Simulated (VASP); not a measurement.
Here is a VASP 6.6.1 calculation.

INCAR

```
PREC = Accurate ; ENCUT = 520
EDIFF = 1E-6 ; ISMEAR = 0
SIGMA = 0.1 ; LREAL = Auto
LASPH = T ; NELM = 100
ALGO = Fast ; ISIF = 2
LWAVE = F ; LCHARG = T
LDIPOL = T ; IDIPOL = 3
DIPOL = 0.5 0.5 0.500 ; GGA = PE
LELF = T ; LVHAR = T
LVACPOTAV = T ; NBANDS = 70
```

File KPOINTS:

```
regular mesh
0
Gamma
  10 6 1
```

Contents of POSCAR:

```
AlAu
1.0
    3.4237932593      0.0000000000      0.0000000000
    0.0000000000      6.4098885789      0.0000000000
    0.0000000000      0.0000000000     26.8537911297
Al Au
8 8
Direct
    0.7500000000      0.3287112974      0.2901256783
    0.7500000000      0.8639180213      0.3666179022
    0.2500000000      0.2417336343      0.3929045894
    0.2500000000      0.7506775505      0.4817731164
    0.7500000000      0.3810421886      0.5182268993
    0.7500000000      0.8899860326      0.6070954134
    0.2500000000      0.2678016686      0.6333820991
    0.2500000000      0.8030083114      0.7098743144
    0.2500000000      0.0275668388      0.3058508252
    0.2500000000      0.5703143164      0.3337562071
    0.7500000000      0.5390380614      0.4281917191
    0.7500000000      0.0609845595      0.4535500704
    0.2500000000      0.0707351308      0.5464499353
    0.2500000000      0.5926816466      0.5718082882
    0.7500000000      0.5614054114      0.6662437671
    0.7500000000      0.1041529266      0.6941491748
```

Potentials or basis: VASP PAW PBE potentials, release 64 (Al, Au).

Launch:

```sh
$ cat potpaw_PBE.64/Al/POTCAR potpaw_PBE.64/Au/POTCAR > POTCAR
$ mpirun -np 1 vasp_std > vasp.out
```

Predict the band gap on the k mesh.

none (metal or under the smearing width).

What does it give for the largest force?

0.011 eV/Å.

What does it give for the work function of the upper face?

4.32 eV.

What does it give for the work function of the lower face?

4.32 eV.

Forces on the atoms (eV/Å):
```
Al   0.000  0.003  0.011
Al   0.000 -0.004 -0.001
Al   0.000  0.005  0.004
Al   0.000  0.003 -0.002
Al   0.000 -0.003  0.002
Al   0.000 -0.005 -0.004
Al   0.000  0.004  0.001
Al   0.000 -0.003 -0.011
Au   0.000  0.003  0.009
Au   0.000 -0.006  0.000
Au   0.000  0.000  0.005
Au   0.000  0.001 -0.006
Au   0.000 -0.001  0.006
Au   0.000  0.000 -0.005
Au   0.000  0.006  0.000
Au   0.000 -0.003 -0.009
```

The run has no spin-orbit coupling, so splittings on Au are missing.

Run time: the PBE single point behind this (16 atoms in its input) took 54 min (wall time) on one MPI rank of AMD EPYC 7R43 (Zen 3). The host was shared with other jobs, which can slow a run.
